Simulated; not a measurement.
**From band curvature to drive current**

Plane-wave DFT, r2SCAN, scalar-relativistic PAW potentials, cutoff 500 eV, no spin-orbit coupling; no spin polarisation. Relaxed crystals whose conduction band edge is a single valley at Γ; masses by central differences along the Cartesian axes of the standard setting. A star marks a structure that wasn't matched here to a measured phase, so it may never have been made and needn't be stable; unstarred phases aren't always the most stable ones.

```tsv
crystal	gap (eV)	gap kind	m_x	m_y	m_z (mₑ)
Na₂Te (Fm-3m)	2.67	direct	0.239	0.239	0.239
GaAs (F-43m)	0.96	direct	0.052	0.052	0.052
AlGaAs₂ (R3m)*	1.34	direct	0.0783	0.0783	0.129
TiO₂ (P4_2/mnm)	2.22	direct	1.18	1.18	0.585
ZnSe (F-43m)	1.87	direct	0.124	0.124	0.124
ZnO (P6_3mc)	1.24	direct	0.191	0.191	0.189
```

Q: Take a film 7 nm thick, normal along z, current along x, at 300 K. Work out the injection velocity, the density-of-states capacitance and the confinement shift.

A: For a non-degenerate gas v_T = √(2k_BT/πm_x) = 5.38×10⁶ cm/s ÷ √(m_x/mₑ); one valley with both spins has C_Q = e²√(m_x m_y)/πħ² = 66.9 μF/cm² × √(m_x m_y)/mₑ; hard walls lift the first subband by ħ²π²/(2m_z t²) = 376 meV nm² ÷ (t² m_z/mₑ).
| crystal | v_T (10⁷ cm/s) | C_Q (μF/cm²) | shift (meV) |
| --- | --- | --- | --- |
| Na₂Te (Fm-3m) | 1.10 | 16.0 | 32 |
| GaAs (F-43m) | 2.36 | 3.5 | 148 |
| AlGaAs₂ (R3m)* | 1.92 | 5.2 | 59 |
| TiO₂ (P4_2/mnm) | 0.50 | 78.9 | 13 |
| ZnSe (F-43m) | 1.53 | 8.3 | 62 |
| ZnO (P6_3mc) | 1.23 | 12.8 | 41 |

Q: With a gate oxide of 1 nm equivalent thickness (3.45 μF/cm²), which gives the most current per gate overdrive in the ballistic limit?

A: The gate capacitance is the series value C_G = 1/(1/C_ox + 1/C_Q), and the current goes as C_G v_T: GaAs (F-43m) 1.00, AlGaAs₂ (R3m)* 0.98, ZnSe (F-43m) 0.91, ZnO (P6_3mc) 0.82, Na₂Te (Fm-3m) 0.76, TiO₂ (P4_2/mnm) 0.40 (relative). For an isotropic mass C_G v_T peaks where C_Q = C_ox, at about 0.05 mₑ. This measure doesn't part those within 10 % of the top value: GaAs (F-43m), AlGaAs₂ (R3m)*, ZnSe (F-43m). C_Q is the degenerate value and v_T the non-degenerate one; at high drain bias only forward-going states fill, which halves C_Q, while degeneracy raises the velocity, so values within about 10 % of each other aren't ranked. Scattering and the charge centroid are left out, and so are side valleys, which confinement lifts less and can make the lowest. Compounds of alkali metals are ruled out in practice, since their ions drift in the gate field. In oxides whose conduction band is of d states, electrons tend to self-trap as polarons, and the band mass says little. Where the shift is under 25 meV (TiO₂ (P4_2/mnm)) higher subbands (the second lies three shifts above the first) fill in part at 300 K, so C_Q is larger than given. Semilocal functionals give gaps too small and so, as a rule, masses too light.

Spin-orbit coupling, left out, matters for the members with heavy elements.

Cost: about 8.9 core-minutes for the runs cited, on Arm Neoverse V1, Intel Xeon Platinum 8488C (Sapphire Rapids), Intel Xeon 6975P-C (Granite Rapids) and other processors (shared hosts).